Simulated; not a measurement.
KCl3 under changes of volume

One of the cells (29.705 Å³/atom); the others are scaled copies at fixed shape and fractional positions:

```xyz
4
Lattice="-2.0473 2.0473 7.0870 2.0473 -2.0473 7.0870 2.0473 2.0473 -7.0870" Properties=species:S:1:pos:R:3 pbc="T T T"
K     0.0000    0.0000    0.0000
Cl    0.0000    0.0000    7.0870
Cl    2.0473    0.0000    3.5435
Cl    0.0000    2.0473    3.5435
```

The cell comes from a database or a generator and needn't be the stable form of this composition.

| Quantity | Value |
| --- | --- |
| Program | unnamed code |
| Functional | PBE |
| Potentials or basis | built-in PAW |
| Cutoff | 420 eV (not typed: the program's choice for these potentials) |
| k mesh | 9 × 9 × 9 |
| Occupations | fermi-dirac, width 0.05 eV |
| Spin | no spin polarisation |

| volume (Å³/atom) | energy over the lowest point (meV/atom) | pressure (GPa) |
| --- | --- | --- |
| 27.923 | 5.80 | 1.3 |
| 28.517 | 2.25 | 0.8 |
| 29.111 | 0.38 | 0.4 |
| 29.705 | 0.00 | 0.0 |
| 30.299 | 0.93 | -0.4 |
| 30.894 | ? | ? |
| 31.488 | 6.13 | -0.9 |

Task: What does the run at 30.894 Å³/atom give?

Result: Energy over the lowest point 3.02 meV/atom; pressure -0.7 GPa.

Worked out: A Birch-Murnaghan fit of order 3 (a polynomial in V^(-2/3)) to the other rows has its minimum at 29.57 Å³/atom with B0 = V·E''(V) = 18.1 GPa and B' = 5.2 at fixed shape and positions, which overstates the stiffness. It gives 3.02 meV/atom at 30.894 Å³/atom, against the run's 3.02, and -dE/dV = -0.7 GPa, against -0.7.

Energies are extrapolated to zero smearing.

Timing: 7 timed runs behind this (PBE single point; inputs of 4 atoms) took 4.5 to 7 s of wall time each (median 4.9 s), on 2 threads of Arm Neoverse V1. Launch command: `dft run input.yaml --threads 2 --pin off --max-ram 5120MiB --backend cpu --events-out ev --progress --plain --runs-dir out`. The hosts were shared, and the program was a development build.
